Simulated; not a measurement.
A run on a 6-atom cell of GeSe2 (I-42d) from a materials database left the output below. The starting cell comes from a relaxation with PBE.

The cell given to it:
```
Ge Se
1.0
    -3.02121    3.02121    4.85142
     3.02121   -3.02121    4.85142
     3.02121    3.02121   -4.85142
Ge Se
2 4
Direct
  0.75000 0.25000 0.50000
  0.00000 0.00000 0.00000
  0.64003 0.62500 0.51503
  0.37500 0.89003 0.01503
  0.87500 0.35997 0.98497
  0.10997 0.12500 0.48497
```

Abridged output:
```
Pseudopotential: Ge, paw, valence charge 14, recommended cutoff 420 eV
Pseudopotential: Se, paw, valence charge 16, recommended cutoff 420 eV
Crystal: 6 atoms, lattice volume = 177.130 Å³
Basis set: ecut = 420 eV, 3441 PW (Γ)
Bands: 56, of which v1, the nominal top of the filled ones, is band 46 counted from 1 (45 counted from 0)
Symmetry: 8 space group operations
Space group: I-42d (ITA 122)
k-points: 30 of 216 (time reversal used)
preconditioner: auto → Resta (q_TF=auto, 2.446 Å⁻¹)  ε∞=3.5  [insulator: Δε(μ)=1.553 eV  σ=0.020 eV  ℏωp=15.8 eV]
SCF 1 converged in 7 iterations: F = -30205.075602 eV  dr2 = 3.40e-8
relax step 1: F+E_penalty+E_count = -30205.07560167 eV  max|allowed force component| = 1.860e-1 eV/Å  Δτ_max = 0.0000 Å  P = -2.120 GPa  Ω = 177.130 Å³
SCF 2 converged in 6 iterations: F = -30205.156214 eV  dr2 = 2.74e-7
relax step 2: F+E_penalty+E_count = -30205.15621402 eV  max|allowed force component| = 1.892e-2 eV/Å  Δτ_max = 0.0689 Å  P = -0.132 GPa  Ω = 162.755 Å³
SCF 3 converged in 5 iterations: F = -30205.157160 eV  dr2 = 5.08e-8
relax step 3: F+E_penalty+E_count = -30205.15716012 eV  max|allowed force component| = 7.007e-3 eV/Å  Δτ_max = 0.0039 Å  P = +0.035 GPa  Ω = 162.075 Å³
SCF 4 converged in 6 iterations: F = -30205.158429 eV  dr2 = 8.22e-9
relax step 4: F+E_penalty+E_count = -30205.15842853 eV  max|allowed force component| = 1.409e-2 eV/Å  Δτ_max = 0.0114 Å  P = +0.114 GPa  Ω = 161.191 Å³
SCF 5 converged in 5 iterations: F = -30205.158926 eV  dr2 = 4.56e-8
relax step 5: F+E_penalty+E_count = -30205.15892637 eV  max|allowed force component| = 3.087e-3 eV/Å  Δτ_max = 0.0042 Å  P = +0.009 GPa  Ω = 161.336 Å³
SCF 6 converged in 8 iterations: F = -30205.159072 eV  dr2 = 2.30e-11
relax step 6: F+E_penalty+E_count = -30205.15907223 eV  max|allowed force component| = 2.825e-3 eV/Å  Δτ_max = 0.0060 Å  P = -0.009 GPa  Ω = 161.012 Å³
SCF 7 converged in 6 iterations: F = -30205.157310 eV  dr2 = 4.11e-12
relax step 7: F+E_penalty+E_count = -30205.15731015 eV  max|allowed force component| = 2.627e-3 eV/Å  Δτ_max = 0.0000 Å  P = -0.008 GPa  Ω = 161.012 Å³  (SCF on a basis re-selected at this cell)
SCF converged after 6 iterations
Free energy (F): -30205.157310 eV
Fermi energy:    6.779795 eV
--- Per-component energies (eV) ---
  E_band       = -2000.128115
  E_kinetic    = 693.894755
  E_local      = -15937.684225
  E_nonlocal   = -1527.266934
  E_hartree    = 7524.331570
  E_xc         = -560.975929
  E_vxc        = -518.748837
  E_paw        = -11431.750196
  E_vpaw       = 241.015750
  E_ewald      = -8971.574226
  E_core_change = 5.869674
--- Forces (eV/Å), atoms counted from 1 ---
  atom   1  Ge      0.00000      0.00000      0.00000
  atom   2  Ge      0.00000      0.00000      0.00000
  atom   3  Se      0.00000      0.00263      0.00000
  atom   4  Se      0.00263      0.00000      0.00000
  atom   5  Se    -0.00263      0.00000      0.00000
  atom   6  Se      0.00000    -0.00263      0.00000
--- Stress (GPa, compression-positive) ---
       -0.012112       0.000000       0.000000
        0.000000      -0.012112       0.000000
        0.000000       0.000000      -0.000461
  P = ⅓ Tr σ = -0.0082 GPa (-0.082 kbar)
--- Relaxed structure (6 steps of the walk, 6 accepted, 1 SCFs on fresh bases) ---
  F+E_penalty+E_count = -30205.15731015 eV   max|allowed force component| = 2.627e-3 eV/Å
  cell:  # Å, volume = 161.0119 Å³
    - [-2.895836, 2.895836, 4.800099]
    - [2.895836, -2.895836, 4.800099]
    - [2.895836, 2.895836, -4.800099]
  atoms:
    - { symbol: Ge, position: [0.750000, 0.250000, 0.500000] }
    - { symbol: Ge, position: [0.000000, 0.000000, 0.000000] }
    - { symbol: Se, position: [0.624398, 0.625000, 0.499398] }
    - { symbol: Se, position: [0.375000, 0.874398, -0.000602] }
    - { symbol: Se, position: [0.875000, 0.375602, 1.000602] }
    - { symbol: Se, position: [0.125602, 0.125000, 0.500602] }
```

**Question.** Write the input file that gave this output.

**Answer.**
```yaml
crystal:
  # lattice and atoms as above
kpoints:
  mp_grid: { grid: [6, 6, 6] }
hamiltonian:
  xc: pbesol
scf:
  occupations: { method: fermi_dirac, width: 0.02 }
relax:
  f_tol: 0.005
  cell: {}
```
The relax steps with a changing cell volume need the relax block with cell. Close relatives of this functional can't be ruled out from these lines alone. Keys that only write grids to files are left aside. This is the file that was run, less any keys that only write grids; thresholds and some counts can't be read off the log exactly.

Command: `dft run input.yaml --threads 4 --pin off --max-ram 5529MiB --backend cpu --events-out ev --progress --plain --runs-dir out`. It took 74 s on 4 threads of Arm Neoverse N1 (shared host), load about 0.8 per core; peak host memory 0.65 GiB.

Spin-unpolarised throughout; all numbers are computed.
